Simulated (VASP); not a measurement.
The system is TaN.

```xyz
2
Lattice="0.0000 2.1790 2.1790 2.1790 0.0000 2.1790 2.1790 2.1790 0.0000" Properties=species:S:1:pos:R:3 pbc="T T T"
Ta    2.1790    2.1790    2.1790
N     0.0000    0.0000    0.0000
```

Program: VASP 6.6.1. Alike in all runs: task single point; potentials or basis VASP PAW PBE potentials, release 64 (Ta_pv, N); cell as given; k mesh 7 × 7 × 7; cutoff (eV) 520; smearing gaussian 0.05 eV.

Question: Order these runs on this cell by their pressure, lowest first.
A. level PBEsol; spin collinear, ferromagnetic start; fixed moment (μB) 2
B. level PBEsol; spin off
C. level PBEsol+U; spin collinear, ferromagnetic start; U Ta d U = 6 eV; fixed moment (μB) 4

Answer: B (5.3 GPa), A (33.7 GPa), C (113.9 GPa).

Caveats: the PAW data sets were made with another functional, which shifts forces and pressure a little; the moment is held away from its start (some runs); the pressure on the cell as given is tens of GPa (some runs); the total moment is fixed, so each spin has its own Fermi level (some runs).

Wall time of the runs with 2 atoms in the input: PBEsol single point (2 runs), 5.4 to 12 s each; PBEsol+U single point, 15 s. They ran on one MPI rank of Intel Xeon Platinum 8259CL (Skylake/Cascade Lake). The times give a sense of scale, and aren't a controlled comparison. The hosts were shared, so the times are rough.
